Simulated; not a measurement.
# Optical constants of NbRh

Level of theory: DFT PBE, scalar-relativistic, plane waves, PAW. Cutoff 420 eV, 14×14×12 k-points (Γ-centred), Fermi-Dirac smearing of 0.15 eV. No spin polarisation.

Equilibrium structure at this level:
```yaml
crystal:
  lattice:
    - [2.86551, 0.00000, 0.00000]
    - [0.00000, 2.86551, 0.00000]
    - [0.00000, 0.00000, 3.87249]
  atoms:
    - { symbol: Nb, position: [0.00000, 0.00000, 0.00000] }
    - { symbol: Rh, position: [0.50000, 0.50000, 0.50000] }
```

In a metal these results depend on the k mesh and the smearing.

Independent-particle response (no local fields, no excitons) on a 24×24×18 mesh, broadened by 0.1 eV; the Drude term is undamped and its weight carries the smearing above, which sets much of it in a semimetal. The run couldn't bound its error over part or most of this range, so small peaks and near ties are unsure. Light polarised along z. ε₁ lacks the small share of bands above those solved.

(1) Tabulate n, κ, the reflectivity and the absorption coefficient against photon energy.

(2) Where is the highest local maximum of ε₂ between 0.3 and 12 eV?

## Answers

(1)
```
E (eV) n      κ     R  α (10⁵ cm⁻¹)
   0.2  0.60  36.27  1.00          7.35
   0.5  0.77  13.95  0.98          7.07
   0.8  0.80   7.96  0.95          6.45
   1.1  1.38   4.54  0.79          5.07
   1.4  3.02   2.88  0.51          4.09
   1.7  3.96   3.12  0.54          5.37
   2.0  3.99   3.69  0.59          7.47
   2.3  3.07   3.92  0.62          9.14
   2.6  2.76   3.14  0.54          8.28
   2.9  3.04   2.55  0.47          7.50
   3.2  3.58   2.70  0.49          8.77
   3.5  3.38   2.95  0.52         10.46
   3.8  3.53   3.53  0.57         13.61
   4.1  2.89   3.58  0.59         14.88
   4.4  2.87   3.55  0.58         15.82
   4.7  2.63   4.13  0.65         19.68
   5.0  1.54   4.09  0.73         20.73
   5.3  1.13   3.43  0.72         18.44
   5.6  1.06   3.09  0.69         17.55
   5.9  1.00   2.67  0.64         15.97
   6.2  1.12   2.69  0.62         16.89
   6.5  0.96   2.63  0.64         17.35
   6.8  0.75   2.46  0.67         16.94
   7.1  0.68   2.23  0.65         16.04
   7.4  0.66   2.04  0.62         15.30
   7.7  0.66   1.89  0.58         14.74
   8.0  0.71   1.81  0.54         14.71
   8.3  0.53   1.70  0.59         14.32
   8.6  0.50   1.44  0.54         12.58
   8.9  0.57   1.12  0.39         10.11
   9.2  0.84   1.02  0.24          9.56
   9.5  1.04   0.96  0.18          9.25
   9.8  1.22   1.08  0.20         10.75
  10.1  1.42   1.24  0.23         12.69
  10.4  1.06   1.52  0.35         16.07
  10.7  0.93   1.33  0.32         14.45
  11.0  0.94   1.23  0.29         13.68
  11.3  0.93   1.17  0.27         13.36
  11.6  0.97   1.12  0.24         13.12
  11.9  0.93   1.13  0.26         13.63
```

(2) At 2.1 eV, where ε₂ = 29.9.

Cost: the PBE single point behind this (2 atoms in its input) needed 2.3 min on one thread (processor not recorded). The program was a development build.
